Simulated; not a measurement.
LiH: the effect of functional

LiH:

```
CELL_PARAMETERS angstrom
0.00000 2.03675 2.03675
2.03675 0.00000 2.03675
2.03675 2.03675 0.00000
ATOMIC_POSITIONS crystal
Li 0.00000 0.00000 0.00000
H 0.50000 0.50000 0.50000
```

Alike in all runs:

```yaml
Program: an electronic-structure code
Task: band structure
Potentials_or_basis: all-electron LAPW, scalar-relativistic
Basis_error_allowed: 0.001 eV/atom
k_mesh: 11 × 11 × 11
Occupations: fermi-dirac, width 0.05 eV
Spin: no spin polarisation
```

```csv
functional,cutoff,gap on the mesh (eV),pressure (GPa)
PBEsol,175 eV (chosen from the basis error),2.98,-2.3
LDA,174 eV (chosen from the basis error),2.85,-4.1
r2SCAN,176 eV (chosen from the basis error),?,?
```

**Question.** What does the run with functional r2SCAN give?

**Answer.** gap on the mesh 3.85 eV; pressure -1.7 GPa.

Caveats: the mesh misses the band edges, which the band path finds closer together.

Wall times with 2 atoms in the input: LDA band structure, 2.2 s; PBEsol band structure, 2.3 s; r2SCAN band structure, 2.5 s. They ran on one thread of AMD EPYC 7R13 (Zen 3). This isn't a like-for-like benchmark. The hosts were shared, so the times are rough. The program was a development build.
